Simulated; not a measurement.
**Structure relaxation of Al3Cu2**

These are results of an electronic-structure code, DFT PBE, scalar-relativistic, plane waves, PAW, not measurements. Cutoff 420 eV, Γ-centred k mesh, Gaussian smearing, no spin polarisation in the final step.

A relaxed cell is given with its space group left out.

```xyz
5
Lattice="4.1427 0.0000 0.0000 -2.0713 3.5876 0.0000 0.0000 0.0000 5.0403" Properties=species:S:1:pos:R:3 pbc="T T T"
Al    0.0000    0.0000    0.0000
Al    0.0000    2.3918    1.7701
Al    2.0713    1.1959    3.2702
Cu    0.0000    2.3918    4.2347
Cu    2.0713    1.1959    0.8056
```

Energies over the elements count from the elements' standard structures at the same level, with no empirical corrections.

Q: What space group does it have?

A: P-3m1 (No. 164). Conventional cell: a = 4.143 Å, c = 5.040 Å. Al on Wyckoff site a (1 atom of the primitive cell) is coordinated by 6 Cu at 2.52 Å and 6 Al at 2.98 Å; around Al on Wyckoff site d (2 atoms of the primitive cell) lie 5 Cu at 2.46–2.58 Å and 6 Al at 2.82–2.98 Å; around Cu lie 8 Al at 2.46–2.58 Å and 3 Cu at 2.88 Å.

Q: What is its formation energy per atom?

A: -0.16 eV/atom.

Q: Is it a metal?

A: Yes, bands cross the Fermi level on the 12×12×8 mesh.

The final run used a 12×12×8 mesh on its 5-atom cell and 0.10 eV smearing. For metals, differences of a few meV/atom aren't resolved.

Cost: 2 runs of about 1.1 core-minutes in all, on Intel Xeon Platinum 8375C (Ice Lake) (shared hosts).